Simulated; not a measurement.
# Ni2Ge: strain energy, fitted

Ni2Ge, P6_3/mmc, a = 4.028 Å, c = 5.101 Å. The structure is a Materials Project entry; whether it is the stable form wasn't checked. The program: PBE, PAW, 420 eV, Γ-centred 12×12×8 mesh on 6 atoms, Gaussian smearing 0.10 eV; no spin polarisation. Series: biaxial strain in the a-b plane, c and atoms relaxed; x is the strain in per cent. y is the free energy over the unstrained cell, V0 = 11.943 Å³/atom.

| x (%) | y (meV/atom) |
| --- | --- |
| -3.0 | ? |
| -2.0 | 12.08 |
| -1.0 | 2.94 |
| 0.0 | 0.00 |
| 1.0 | 2.84 |
| 2.0 | 11.01 |
| 3.0 | 24.09 |

**Question.** Fit y = c2 x² + c3 x³ to the other rows, turn c2 into a modulus, and predict the missing energy.

**Answer.** Least squares on the rows shown. y = 2.8838 x² − 0.068686 x³. In eV per unit strain² c2 is 28.84; M is the biaxial modulus (E = M V0 ε²): 28.84 × 160.2 / (11.943) = 387 GPa. At x = -3.0 the fit asked for gives 27.81 meV/atom. The run gave 27.84 meV/atom, so the fit is 0.03 meV/atom too low, within twice the rms miss on the fitted rows (0.02 meV/atom).

Time and hardware: 7 of the runs behind this (inputs of 6 atoms) took 22 s to 3.5 min of wall time each (median 2.9 min), on one thread of Arm Neoverse N1 or Intel Xeon Platinum 8259CL (Skylake/Cascade Lake). The hosts were shared with other jobs. The program was a development build.
